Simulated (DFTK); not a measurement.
**AlP in DFTK: convergence with supersampling**

Crystal: AlP.

```
P Al
1.0
     3.85444    0.00000    0.00000
     1.92722    3.33804    0.00000
     1.92722    1.11268    3.14714
P Al
1 1
Direct
  0.75017 0.75134 0.74912
  0.00719 0.00030 0.99816
```

The cell isn't the ideal one: atoms moved at random.

```yaml
Program: DFTK 0.8.2
Task: convergence study
Functional: PBEsol
Potentials_or_basis: SG15 1.2 (PBE)
Cutoff: 952 eV
k_mesh: 4 × 4 × 4
Occupations: fermi-dirac, width 0.02 eV
Spin: collinear spin, ferromagnetic start
Starting_moments: "[0.5, 0.0] μB"
```

These are the settings of the first run; the series varies supersampling, with any setting tied to it.

Hardware: 4 threads of Intel(R) Xeon(R) Platinum 8375C CPU @ 2.90GHz (Ice Lake), with other jobs on the host.

| supersampling | energy less the tightest run, at zero smearing (meV/atom) | SCF cycles |
| --- | --- | --- |
| 1.2 | 0.40 | 9 |
| 1.4 | -0.03 | 9 |
| 1.6 | 0.01 | 9 |
| 1.8 | 0.00 | 9 |
| 2 | 0.00 | 9 |
| 2.5 | 0.00 | 9 |

Against the tightest run, the energy stays within 1 meV/atom from 1.2 on. The tightest run that finished is the yardstick and may itself not be fully converged.

Caveat, for the tightest run too: the k mesh is coarse (spacing up to 0.50 Å⁻¹), so the values aren't converged.

Cost: 6 timed runs behind this needed 52 s to 3.1 min of wall time each (median 79 s), on 4 threads of Intel Xeon Platinum 8375C (Ice Lake). Launch command: `julia --threads=4 run.jl`. The machines were shared with other jobs, which can slow a run.
